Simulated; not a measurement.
## MgO: the change of gap on mesh with displacement

All results are calculated. All atoms of one element of a crystal moved along a line, all else fixed, by plane-wave density functional theory with PAW datasets, the gap read on the k mesh, zero where bands cross the Fermi level.

The cell before atoms are moved (space group P6_3mc, No. 186):
```
MgO
1.0
      3.3078     0.0000     0.0000
     -1.6539     2.8646     0.0000
      0.0000     0.0000     4.9829
Mg O
2 2
Direct
  0.33330 0.66670 0.00220
  0.66670 0.33330 0.50220
  0.33330 0.66670 0.40240
  0.66670 0.33330 0.90240
```

Settings of every row: functional PBEsol; dispersion none; spin none; wave cutoff 420 eV; k mesh 9x9x6; occupations gaussian; smearing width 0.05 eV; k shift 0x0x0; start as given; moved element Mg; direction 0, 0, 1 Cartesian unit vector.

Limits: odd k mesh can miss points on the zone edge; reference crystal is not relaxed; semilocal functionals tend to give too small a gap; the cell comes from a prototype or a list of computed structures and needn't be the stable phase.

| row | displacement (Å) | gap on mesh (eV) |
| --- | --- | --- |
| 1 | -0.1 | 3.195 |
| 2 | -0.075 | 3.233 |
| 3 | -0.05 | 3.271 |
| 4 | -0.025 | ? |
| 5 | 0 | 3.345 |
| 6 | 0.025 | 3.381 |
| 7 | 0.05 | 3.416 |
| 8 | 0.075 | 3.449 |
| 9 | 0.0875 | 3.466 |
| 10 | 0.1 | 3.482 |

Question: what gap on mesh should row 4 give?

Worked fit of gap on mesh. Take t = displacement, in Å. The shown rows have t = -0.1, -0.075, -0.05, 0, 0.025, 0.05, 0.075, 0.0875, 0.1. Least squares give gap on mesh = 3.3451 + 1.439 × t − 0.67 × t² eV; a straight line predicts inner rows, each left out in turn, worse (root mean square 0.0025 against 0.00049 eV). The rows lie off it by 0.000, 0.000, 0.000, 0.000, 0.000, 0.001, 0.000, 0.000, 0.000. The withheld row has t = -0.025, so the fit gives 3.3451 + 1.439 × (-0.025) − 0.67 × (-0.025)² = 3.309 eV.

The calculation gave 3.308 eV. The fit lies 0.001 eV (0.35 % of the column's range) above it, one unit of the last digit.
